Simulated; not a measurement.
## What is wrong with this input? (ZrCl₂)

The input below was meant for crystalline ZrCl₂, with PBE, plane waves and PAW.

```yaml
crystal:
  lattice:
    - [1.6910004513, 0.9762995657, 6.46]
    - [-1.6910004513, 0.9762995657, 6.46]
    - [0.0, -1.9525991315, 6.46]
  atoms:
    - { symbol: Zr, position: [0.0, 0.0, 0.0] }
    - { symbol: Cl, position: [0.579, 0.579, 0.579] }
    - { symbol: Cl, position: [0.754, 0.754, 0.754] }
basis:
  ecutwfc: 420
kpoints:
  mp_grid: { grid: [9, 9, 9] }
hamiltonian:
  xc: pbe
scf:
  occupations: { method: gaussian, width: 0.02 }
  max_iter: 12
  convergence: { dr2_threshold: "1e-19 eV" }
output:
  forces: true
  stress: true
  eigenvalues: true
```

Output, shortened (HF is the Harris–Foulkes energy, dr2 the density residual in eV):

```text
basis.fft_grid_basis auto: the FFT boxes are laid along the combinations [[1, 0, -1], [0, 1, -1], [0, 0, 1]] of the cell's own vectors, 3.382, 3.382 and 6.749 Å long. The dense box has 24×24×48 points. Along the cell's own vectors, as sized, it would have 48×48×48, 4.00 times as many. Of the 6 symmetry operations that the crystal satisfies within crystal.symmetry.tolerance (time reversal apart …
Pseudopotential: Zr, paw, valence charge 12, recommended cutoff 420 eV (normal)
Pseudopotential: Cl, paw, valence charge 7, recommended cutoff 420 eV (normal)
Crystal: 3 atoms, lattice volume = 63.990 Å³
Basis set: ecut = 420 eV, 1245 PW (Γ), FFT grids on a1−a3, a2−a3, a3, exchange–correlation on 48×48×96 points (8 copies of the dense FFT grid, shifted against one another)
Bands: 17, of which v1, the nominal top of the filled ones, is band 13 counted from 1 (12 counted from 0)
Symmetry: 6 space group operations
Space group: R3m (ITA 160), of the structure as read, at distance tolerance 4.0e-5 Å
k-points: 85 of 729 (time reversal used)
Initial density: superposition of atomic densities, corrected by the library's trained network
SCF iter   1: HF=-6347.823677 eV  Δρ=4.12e-3  dr2=2.07e-2
SCF iter   2: HF=-6347.826073 eV  Δρ=3.19e-3  dr2=2.16e-2
SCF iter   3: HF=-6347.821809 eV  Δρ=1.19e-3  dr2=3.25e-4
SCF iter   4: HF=-6347.822487 eV  Δρ=2.02e-4  dr2=2.76e-5
   ...
SCF iter  10: HF=-6347.822487 eV  Δρ=6.09e-8  dr2=2.02e-12
SCF iter  11: HF=-6347.822487 eV  Δρ=1.59e-8  dr2=3.11e-13
SCF iter  12: HF=-6347.822487 eV  Δρ=7.98e-9  dr2=9.62e-14
Error: did not converge after 12 iterations: dr2 = 9.62e-14 (threshold 1.00e-19), under the density mixer `msr1`, which `scf.mixing.algorithm: auto` chose by the deck's other keys (type `scf.mixing.algorithm: msr1` to keep it); raise `scf.max_iter`, which need not help a stalled SCF …
```

**Question.** Name the fault and the cure.

**Answer.** The fault is an SCF threshold too tight for the iterations allowed. The residual can't fall so far within the iterations allowed. The cure is the default threshold.

Mended input, as a difference:

```diff
 scf:
-  max_iter: 12
-  convergence: { dr2_threshold: "1e-19 eV" }
```

The mended run converges, with a pressure of 2.82 GPa, a largest force of 0.160 eV/Å, a gap on the mesh of 0.88 eV.

Of two timed runs behind this (inputs of 3 atoms; 1 unconverged or failed), the shorter lasted 9.8 s of wall time and the longer 10 s, on 2 threads (processor not recorded). The program was a development build.
